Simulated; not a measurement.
## Field gradients of LiSbWO6 from run to run

Cell of run 1: a Materials Project structure (computed, not necessarily an observed phase).

Space group Imma (No. 74); a = 7.2087, b = 7.4259, c = 10.3456 Å.

| site | Wyckoff | site symmetry | x | y | z |
| --- | --- | --- | --- | --- | --- |
| Li | 4b | 2/m.. | 0.0000 | 0.0000 | 0.5000 |
| Sb | 4d | .2/m. | 0.2500 | 0.2500 | 0.7500 |
| W | 4a | 2/m.. | 0.0000 | 0.5000 | 0.0000 |
| O7 | 16j | 1 | 0.1941 | 0.4437 | 0.8777 |
| O8 | 4e | mm2 | 0.0000 | 0.2500 | 0.6656 |
| O15 | 4e | mm2 | 0.5000 | 0.2500 | 0.4451 |

One atom of each set is listed; the run and its k-mesh use a cell of 18 atoms with edges of 7.32, 7.32, 7.32 Å.

All runs are DFT with the program (plane waves and PAW, scalar-relativistic unless spin–orbit coupling is named, Γ-centred meshes, Fermi–Dirac smearing where given) in this cell.

Run 1: PBE, atoms as given; 420 eV, 5×5×5 k-points, smearing 0.02 eV.
Run 2: r2SCAN, atoms as given; 500 eV, 5×5×5 k-points, smearing 0.02 eV.
Run 3: PBE, gradients read without the response of the cores, atoms as given; 420 eV, 5×5×5 k-points, smearing 0.02 eV.

| run | Sb V_zz (η) | W V_zz (η) | O8 V_zz (η) | O15 V_zz (η) |
| --- | --- | --- | --- | --- |
| 1 | -2.06 (0.94) | 8.13 (0.71) | -10.05 (0.82) | 3.28 (0.37) |
| 2 | -2.26 (0.83) | 8.42 (0.56) | -10.17 (0.81) | 3.60 (0.36) |
| 3 | ? | ? | ? | ? |

V_zz in 10²¹ V/m²; 4 of the 6 sets of like atoms are followed.

Problem. Estimate the row of run 3.

Solution. Sb: 2.07 (0.55); W: 7.79 (0.61); O8: -10.31 (0.82); O15: 3.41 (0.37). It lies nearest to run 2, from whose tensors on these sites it differs by 0.67 at most (largest principal value of the difference, on W). Taken one at a time, the response of the cores moves the tensors on these sites by up to 0.69 (largest principal value of the change, on W), the functional (r2SCAN with its higher cutoff) by 0.67 (W). On some sites the largest principal value moves to another axis from run to run, and the sign of V_zz can flip with it.

Without spin–orbit coupling the gradients at and beside W can be off by some per cent, at some sites by more. With these PAW files V_zz is typically within 2 to 3 % of all-electron values, but misses above 10 % occur on Sb. In runs 1, 2, 3 the atoms aren't at the calculated equilibrium (largest force 0.58, 0.77, 0.58 eV/Å). The cell isn't the equilibrium one in run 2 (calculated pressure -7 GPa), and the entry's cell may itself be off.

Cost: 3 timed runs behind this (inputs of 18 atoms) took 54 s to 1.9 min of wall time each, on one thread of Arm Neoverse V2. Launch command: `dft run input.yaml --threads 1 --pin off --max-ram 2560MiB --backend cpu --events-out ev --progress --plain --runs-dir out`. The hosts were shared, and the program was a development build.
